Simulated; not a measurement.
# What is wrong with this input? (FeBiO₃)

Intended: FeBiO₃, PBE, plane waves and PAW. The input:

```yaml
crystal:
  lattice:
    - [2.7847129561, 1.6077547748, 2.2975620489]
    - [-2.7847129561, 1.6077547748, 2.2975620489]
    - [0.0, -3.2155095497, 2.2975620489]
  atoms:
    - { symbol: Fe, position: [0.5, 0.5, 0.5] }
    - { symbol: Bi, position: [0.0, 0.0, 0.0] }
    - { symbol: O, position: [0.0, 0.5, 0.5] }
    - { symbol: O, position: [0.5, 0.0, 0.5] }
    - { symbol: O, position: [0.5, 0.5, 0.0] }
basis:
  ecutwfc: 420
kpoints:
  mp_grid: { grid: [12, 12, 12] }
hamiltonian:
  xc: pbe
scf:
  occupations: { method: gaussian, width: 0.1 }
  max_iter: 65
output:
  forces: true
  stress: true
  eigenvalues: true
magnetization:
  spin_polarized: true
  initial_magnetization: 9.0
  spin_locking: { lock_magnetization: hard }
```

Command:

```bash
dft run input.yaml --threads 1 --pin off --max-ram 2560MiB --backend cpu --events-out ev --progress --plain --runs-dir out
```

Output, shortened (HF is the Harris–Foulkes energy, dr2 the density residual in eV):

```text
Bands: 35, of which v1, the nominal top of the filled ones, is band 25 counted from 1 (24 counted from 0)
Symmetry: 12 space group operations
Space group: R-3m (ITA 166), of the structure as read, at distance tolerance 4.0e-5 Å
k-points: 189 of 1728
Initial density: superposition of atomic densities
Starting moments: Σ|m| = 9 μB on 5 of 5 sites
SCF iter   1: HF=-18568.543141 eV  Δρ=1.71e-1 (↑1.71e-1 ↓8.17e-2) dr2=8.56e0  dr2_m=8.18e0  M=9.000 μB ∫|m|=9.000 μB
spin=Collinear: Kerker preconditioning applied to the charge; magnetization (m = ρ↑ − ρ↓) channel mixes plain (no charge-response kernel on spin).
SCF iter   2: HF=-18567.798994 eV  Δρ=1.08e-1 (↑1.08e-1 ↓8.33e-2) dr2=1.81e0  dr2_m=4.94e0  M=9.000 μB ∫|m|=9.000 μB
SCF iter   3: HF=-18568.541072 eV  Δρ=3.18e-2 (↑3.18e-2 ↓1.53e-2) dr2=2.47e-1  dr2_m=2.72e-1  M=9.000 μB ∫|m|=9.000 μB
SCF iter   4: HF=-18568.615566 eV  Δρ=1.08e-2 (↑4.20e-3 ↓1.08e-2) dr2=1.27e-1  dr2_m=9.17e-3  M=9.000 μB ∫|m|=9.000 μB
   ...
SCF iter   9: HF=-18568.627047 eV  Δρ=2.61e-5 (↑7.62e-6 ↓2.61e-5) dr2=6.11e-7  dr2_m=8.84e-8  M=9.000 μB ∫|m|=9.000 μB
SCF iter  10: HF=-18568.627047 eV  Δρ=2.41e-6 (↑2.41e-6 ↓1.99e-6) dr2=6.40e-9  dr2_m=9.09e-10  M=9.000 μB ∫|m|=9.000 μB
SCF iter  11: F=-18568.627047 eV  HF=-18568.627047 eV  Δρ=2.19e-6 (↑4.22e-7 ↓2.19e-6) dr2=3.47e-9  dr2_m=5.32e-10  M=9.000 μB ∫|m|=9.000 μB
SCF 1 converged in 11 iterations: F = -18568.627047 eV  dr2 = 3.47e-9
SCF converged after 11 iterations
Stability checked in part: among states of this total moment the steps that led to this state did not find it unstable. No probe was made; neither looks for a lower state of another moment (fixed_total_moment; see scf.lower_state_search)
Magnetization: 9.0000 μB (29.0000 up, 20.0000 down)
Absolute magnetization: 9.0080 μB (∫|ρ↑−ρ↓|, with the PAW one-centre terms)
Per-site moments (μB) at R_I (Å): [(3.7876, 0.8150), (0.7453, 1.1486), (0.9624, 0.8150), (0.9624, 0.8150), (0.9624, 0.8150)]
Free energy (F): -18568.627047 eV
E sigma→0 (E₀):  -18568.614439 eV
Entropy (-TS):   -0.025216 eV (-5.043 meV/atom)
Fermi energy:    12.320191 (↑ 14.975420, ↓ 9.664961) eV
--- Forces (eV/Å), atoms counted from 1 ---
  atom   1  Fe    -0.00000000    -0.00000000     0.00000000
  atom   2  Bi    -0.00000000     0.00000000     0.00000000
  atom   3  O      0.00000000     0.00000000     0.00000000
  atom   4  O     -0.00000000     0.00000000     0.00000000
  atom   5  O     -0.00000000    -0.00000000     0.00000000
--- Stress (GPa, compression-positive) ---
       28.840160       0.000000       0.000000
        0.000000      28.840160      -0.000000
        0.000000      -0.000000      29.911602
  P = ⅓ Tr σ = 29.1973 GPa (291.973 kbar)
```

Problem. What is the cause?
A. A total moment locked at a wrong value
B. Two atoms' positions swapped
C. A Hubbard U on a species that isn't in the cell
D. Too few SCF iterations allowed
E. Cartesian positions typed as fractional ones

Solution. A. The lock holds the cell at a moment that isn't its own. The cure is the lock released.

Fix (which also takes the iteration limit of the reference run):

```diff
 crystal:
   atoms:
-    - { symbol: Fe, position: [0.5, 0.5, 0.5] }
+    - { symbol: Fe, position: [0.5, 0.5, 0.5], spin: 3.15 }
 scf:
-  max_iter: 65
 magnetization:
-  initial_magnetization: 9.0
-  spin_locking: { lock_magnetization: hard }
```

Result of the mended run: site moments (μB) Fe +2.80, O +0.09 (×3), no gap. The faulty run's energy lay 1.67 eV per atom higher.

The mended run took 2.3 min on 1 thread of Intel(R) Xeon(R) Processor @ 2.50GHz (Skylake/Cascade Lake), with other jobs on the host, peak memory 0.77 GiB.